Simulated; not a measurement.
99Ru nuclear quadrupole resonance in RuSe2

Cell: an entry of the Crystallography Open Database (COD), its atoms then relaxed with PBE in this cell.

Space group Pa-3 (No. 205); a = 5.9336 Å.

| site | Wyckoff | site symmetry | x | y | z |
| --- | --- | --- | --- | --- | --- |
| Ru | 4a | .-3. | 0.0000 | 0.0000 | 0.0000 |
| Se | 8c | .3. | 0.3792 | 0.3792 | 0.3792 |

One atom of each set is listed.

Level of theory: DFT, PBE, plane waves and PAW, scalar-relativistic, collinear spin, 420 eV cutoff, Γ-centred 5×5×5 k-points, Fermi–Dirac smearing 0.02 eV. Start moments as typed (μB): 2 on each Ru, none on the rest.

99Ru: I = 5/2, Q = 79.00 mb (year-2017 value). Static lattice, zero field.

Q: The simulated lines lie at 1.69, 3.39 MHz. What are |C_Q|, η and |V_zz| at Ru?

A: For I = 5/2 and η = 0 the lines are 3|C_Q|/20 and twice that; η pulls their ratio below 2. Here |C_Q| = 11.3 MHz, η = 0.00 and |V_zz| = 5.91 × 10²¹ V/m². The calculation gives V_zz negative; the lines don't show the sign. The site has 6 Se at 2.47 Å.

An axis of threefold or higher order runs through Ru, so V_zz lies along it and η is zero.

At this cell the principal stresses reach 5 GPa in size with PBE, which can matter for small gradients. Without spin–orbit coupling (the program notes it for Ru) the gradients can shift by some per cent, and by up to a factor of two, as the program warns. With these PAW files V_zz is typically within 2 to 3 % of all-electron values, but misses above 10 % occur on Ru. With a gap of 0.3 eV on this mesh, the gradients can still move by some per cent as the k-mesh gets denser. The start moments die out, and the run ends without spin.

The run behind this (12 atoms in its input) took 2 min (wall time) on one thread of Arm Neoverse V1. Command: `dft run input.yaml --threads 1 --pin off --max-ram 3072MiB --backend cpu --events-out ev --progress --plain --runs-dir out`. The host was shared, so the time is rough. The program was a development build.
